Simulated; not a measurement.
## GdTiGe

Computed with an electronic-structure code (plane waves, PAW, 420 eV cutoff): PBE+U (U_eff = 6 eV on Gd 4f), scalar-relativistic, collinear spin, 6×6×4 k-mesh, Gaussian smearing of 0.05 eV; PAW files: the program's generated set soft_2.

```
Gd Ti Ge
1.0
     4.07856    0.00000    0.00000
     0.00000    4.07856    0.00000
     0.00000    0.00000    7.78903
Gd Ti Ge
2 2 2
Cartesian
  2.0393 0.0000 5.0774
  0.0000 2.0393 2.7116
  0.0000 0.0000 0.0000
  2.0393 2.0393 0.0000
  2.0393 0.0000 1.8271
  0.0000 2.0393 5.9619
```

The chain of runs began from a cell as deposited in COD, expanded in volume.

The geometry is fixed. Moments are started on Gd in several ways. Signs follow the order of those atoms.

The starts:
- ferromagnetic
- no spin polarisation
- antiferromagnetic in the cell, signs +-

Task: Which start ends lowest?

Result: Lowest: ferromagnetic.

| start | largest typed moment (μB) | ΔE (meV/atom) | gap on the mesh (eV) | P (GPa) | final spin moments (μB) |
| --- | --- | --- | --- | --- | --- |
| ferromagnetic | 7.96* | 0.0 | metal | 0.0 | Gd 7.24; Ti -0.44 |
| no spin polarisation | 0.00 | 3593.6 | metal | 0.8 | none |
| antiferromagnetic in the cell, signs +- | 7.00* | 31.7 | metal | 0.2 | Gd 7.24, -6.97; Ti 0.43 |

A star marks runs that didn't start from the typed moments alone: they went on from the state of an earlier run.

These starts ended with a net moment, so they aren't compensated antiferromagnets: antiferromagnetic in the cell, signs +-.

The program noted a lower state or an instability beside: antiferromagnetic in the cell, signs +-. The lower rows of the table may be what it saw.

One antiparallel order alone stands against the parallel one, so the ranking is far from complete.

The atoms aren't at rest in: no spin polarisation (forces up to 0.51 eV/Å); antiferromagnetic in the cell, signs +- (forces up to 0.16 eV/Å), so relaxing would lower these rows.

The row without spin polarisation prices the pairing of the open shell's electrons, in one of several fillings that the shell can take under U, not a magnetic ordering energy.

Only orders that fit these small cells were tried, so the real crystal's order may be another.

Scalar-relativistic only: spin–orbit splittings of the heavy atoms' levels are missing. Site moments are of spin, integrated over atomic spheres.

Of the states computed, the parallel alignment of the Gd spins lies lowest. The Gd moment of 7.24 μB fits a half-filled 4f shell plus a small 5d contribution. Because the 4f shells barely overlap, coupling between them must pass through the conduction electrons. The opposed Ti moment of -0.44 μB in the ferromagnetic state is what Gd 5d–Ti 3d hybridisation usually produces.

In the antiparallel run Ti keeps a moment of similar size, although the exchange fields of the two Gd layers should largely cancel there. This suggests an easily polarised Ti 3d band, and it means that 31.7 meV/atom can't be read as a pure Gd–Gd exchange energy.

The ferromagnetic result disagrees with experiment: this CeFeSi-type form of GdTiGe is known as an antiferromagnet, while ferromagnetism belongs to the CeScSi-type polymorph. The likely cause is the missing order in which ferromagnetic Gd double layers alternate along c, which needs a doubled axis.

Time and hardware: 5 of the runs behind this (inputs of 6 atoms) took 14 s to 3.8 min of wall time each (median 59 s), on 4 threads of Arm Neoverse V1. Of these: PBE+U single point (3 runs), 14 s to 3.8 min each; PBE+U fixed-volume relaxation, 59 s. Launch command: `dft run input.yaml --threads 4 --pin off --max-ram 8192MiB --backend cpu --events-out ev --progress --plain --runs-dir out`. The times give a sense of scale, and aren't a controlled comparison. The hosts were shared with other jobs. The program was a development build.
